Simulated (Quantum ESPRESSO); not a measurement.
A run of Quantum ESPRESSO 7.5:

Contents of pw.in:

```
&CONTROL
  calculation = 'scf'
  prefix = 'pwscf'
  outdir = './tmp'
  pseudo_dir = './pseudo'
  tprnfor = .true.
  disk_io = 'nowf'
/
&SYSTEM
  ibrav = 0
  A = 3.536
  nat = 3
  ntyp = 2
  ecutwfc = 70
  nbnd = 18
  input_dft = 'pbe0'
  occupations = 'smearing'
  smearing = 'fd'
  degauss = 0.00367493
  nqx1 = 5
  nqx2 = 5
  nqx3 = 3
  ecutfock = 140
/
&ELECTRONS
  conv_thr = 1d-07
  electron_maxstep = 120
  mixing_beta = 0.5
  adaptive_thr = .true.
/
ATOMIC_SPECIES
Se    78.9710 Se_ONCV_PBE-1.2.upf
Ti    47.8670 Ti_ONCV_PBE-1.2.upf
CELL_PARAMETERS alat
   1.0000000000    0.0000000000    0.0000000000
  -0.5000000000    0.8660254038    0.0000000000
   0.0000000000    0.0000000000    1.6979638009
ATOMIC_POSITIONS alat
Se     0.5000000000    0.2886751346    1.2646434389
Se    -0.0000000001    0.5773502692    0.4333203620
Ti     0.0000000000    0.0000000000    0.0000000000
K_POINTS automatic
5 5 3 0 0 0
```

Potentials or basis: SG15 PBE 1.2.

Command:

```console
$ OMP_NUM_THREADS=1 mpirun -n 2 pw.x -nk 2 -in pw.in > pw.out
```

Hardware: 2 MPI ranks on Arm Neoverse V1, on a shared host.

Q: How long does it take, and how much memory?

A: It took 17 min on 2 MPI ranks on Arm Neoverse V1, on a shared host, peak memory 1.4 GiB a rank. Counts: scf iterations 23, k pools 2, bands 18, k points 12, g dense 34615.
